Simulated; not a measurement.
Before relaxation, 1 HI a cell, flat, over a hollow S-S-S site (SnS2, P-3m1 (No. 164), (0 0 1) face):

```
CELL_PARAMETERS angstrom
7.33948 0.00000 0.00000
-3.66974 6.35618 0.00000
0.00000 0.00000 20.95629
ATOMIC_POSITIONS crystal
S 0.16667 0.33333 0.38175
S 0.16667 0.83333 0.38175
S 0.66667 0.33333 0.38175
S 0.66667 0.83333 0.38175
Sn 0.00000 0.00000 0.45245
Sn 0.00000 0.50000 0.45245
Sn 0.50000 0.00000 0.45245
Sn 0.50000 0.50000 0.45245
S 0.33333 0.16667 0.52316
S 0.33333 0.66667 0.52316
S 0.83333 0.16667 0.52316
S 0.83333 0.66667 0.52316
I 0.66667 0.83333 0.65868
H 0.78552 0.68137 0.65868
```

All numbers below come from an electronic-structure code, DFT PBE+D3(BJ), scalar-relativistic, plane waves, PAW. Cutoff 420 eV; k points 3×3×1 on the computed 14-atom cell (Γ-centred); Gaussian smearing, width 0.05 eV; no spin polarisation. The cell repeats along c with a dipole correction in the vacuum.

Atoms 1, 2, 3, 4 (counted from 1) are held. The cell is fixed. Force threshold 0.04 eV/Å.

(1) Where does it end?

The end is the local minimum or symmetric point that this start leads to.

Results:

(1) The energy falls by 0.197 eV in 5 steps, to:

```
CELL_PARAMETERS angstrom
7.33948 0.00000 0.00000
-3.66974 6.35618 0.00000
0.00000 0.00000 20.95629
ATOMIC_POSITIONS crystal
S 0.16667 0.33333 0.38175
S 0.16667 0.83333 0.38175
S 0.66667 0.33333 0.38175
S 0.66667 0.83333 0.38175
Sn 0.00009 0.00025 0.45250
Sn 0.00017 0.49985 0.45235
Sn 0.50001 0.00000 0.45252
Sn 0.49978 0.49992 0.45250
S 0.33331 0.16670 0.52336
S 0.33280 0.66645 0.52316
S 0.83353 0.16724 0.52316
S 0.83371 0.66624 0.52307
I 0.67512 0.82814 0.68734
H 0.78315 0.68437 0.67581
```

Cost: 1 run of about 3.6 core-minutes, on Arm Neoverse V2 (shared hosts).